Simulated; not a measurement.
# LiBeSb: the cost of one run

Computed with an electronic-structure code (DFT PBEsol, scalar-relativistic, plane waves, PAW, unless a step's input says otherwise).

## 1. The system as given

It takes space group P6_3mc (No. 186, hexagonal). The conventional cell has a = 4.154 Å, b = 4.154 Å, c = 6.739 Å, α = 90.00°, β = 90.00°, γ = 120.00°. Li (site symmetry 3m) has 3 Be at 2.63 Å and 6 Sb at 2.86 to 3.00 Å as nearest neighbours. Be (site symmetry 3m) is surrounded by 4 Sb at 2.51 to 2.63 Å and 3 Li at 2.63 Å. 

As a file:

```cif
data_structure
_symmetry_space_group_name_H-M 'P 1'
_symmetry_Int_Tables_number 1
_cell_length_a 4.1540
_cell_length_b 4.1540
_cell_length_c 6.7390
_cell_angle_alpha 90.000
_cell_angle_beta 90.000
_cell_angle_gamma 120.000
_cell_volume 100.71
loop_
_atom_site_label
_atom_site_type_symbol
_atom_site_fract_x
_atom_site_fract_y
_atom_site_fract_z
_atom_site_occupancy
Li1 Li 0.00000 0.00000 0.15900 1
Li2 Li 0.00000 0.00000 0.65900 1
Be1 Be 0.33333 0.66667 0.00000 1
Be2 Be 0.66667 0.33333 0.50000 1
Sb1 Sb 0.33333 0.66667 0.39100 1
Sb2 Sb 0.66667 0.33333 0.89100 1
```

The structure comes from the Crystallography Open Database.

## 2. Quick check of gap, pressure and forces

input.yaml reads:

```yaml
crystal:
  lattice:
    - [4.1540002047, 0.0, 0.0]
    - [-2.0770001023, 3.5974697046, 0.0]
    - [0.0, 0.0, 6.739]
  atoms:
    - { symbol: Li, position: [0.0, 0.0, 0.159] }
    - { symbol: Li, position: [0.0, 0.0, 0.659] }
    - { symbol: Be, position: [0.3333333333, 0.6666666667, 0.0] }
    - { symbol: Be, position: [0.6666666667, 0.3333333333, 0.5] }
    - { symbol: Sb, position: [0.3333333333, 0.6666666667, 0.391] }
    - { symbol: Sb, position: [0.6666666667, 0.3333333333, 0.891] }
basis:
  ecutwfc: 420
kpoints:
  mp_grid: { grid: [6, 6, 4] }
hamiltonian:
  xc: pbesol
scf:
  occupations: { method: gaussian, width: 0.1 }
output:
  forces: true
  stress: true
  eigenvalues: true
```

Command:

```
$ dft run input.yaml --threads 4 --pin off --max-ram 5120MiB --backend cpu --events-out ev --progress --plain --runs-dir out
```

**Question.** How long does this run take on 4 threads of Arm Neoverse V1, shared host, and how much memory does it need?

About 1.9 s, with a peak of 0.37 GiB.
